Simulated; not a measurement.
**Si under changes of volume**

One of the cells (20.165 Å³/atom); the others are scaled copies at fixed shape and fractional positions:

```xyz
2
Lattice="0.0000 2.7219 2.7219 2.7219 0.0000 2.7219 2.7219 2.7219 0.0000" Properties=species:S:1:pos:R:3 pbc="T T T"
Si    2.7219    2.7219    2.7219
Si    4.0828    4.0828    4.0828
```

```yaml
Program: an electronic-structure code
Functional: RPBE
Potentials_or_basis: built-in PAW
Cutoff: "420 eV (not typed: the program's choice for these potentials)"
k_mesh: 8 × 8 × 8
Occupations: fermi-dirac, width 0.05 eV
Spin: no spin polarisation
```

```csv
volume (Å³/atom),energy over the lowest point (meV/atom),pressure (GPa),gap on the mesh (eV)
18.955,?,?,?
19.358,30.86,7.3,0.61
19.761,15.49,5.0,0.65
20.165,5.58,2.9,0.68
20.568,0.57,1.1,0.72
20.971,0.00,-0.6,0.75
21.375,3.43,-2.1,0.78
```

Task: What does the run at 18.955 Å³/atom give?

Result: Energy over the lowest point 52.25 meV/atom; pressure 9.8 GPa; gap on the mesh 0.57 eV.

Worked out: A Birch-Murnaghan fit of order 3 (a polynomial in V^(-2/3)) to the other rows has its minimum at 20.82 Å³/atom with B0 = V·E''(V) = 85 GPa and B' = 4.3. It gives 52.27 meV/atom at 18.955 Å³/atom, against the run's 52.25, and -dE/dV = 9.8 GPa, against 9.8. A straight line through the other rows of the gap, of slope 1.72 eV per unit of ln V, extrapolates to 0.58 eV, against the run's 0.57.

Energies are extrapolated to zero smearing.

Caveats: the PAW data sets come from PBE, with cores solved anew for the run's functional, which leaves a small shift of forces and pressure.

A mesh can miss the band edges.

Timing: 7 timed runs behind this (RPBE single point; inputs of 2 atoms) took 0.48 to 0.63 s of wall time each (median 0.49 s), on 2 threads of Arm Neoverse V1. Launch command: `dft run input.yaml --threads 2 --pin off --max-ram 5120MiB --backend cpu --events-out ev --progress --plain --runs-dir out`. The hosts were shared with other jobs. The program was a development build.
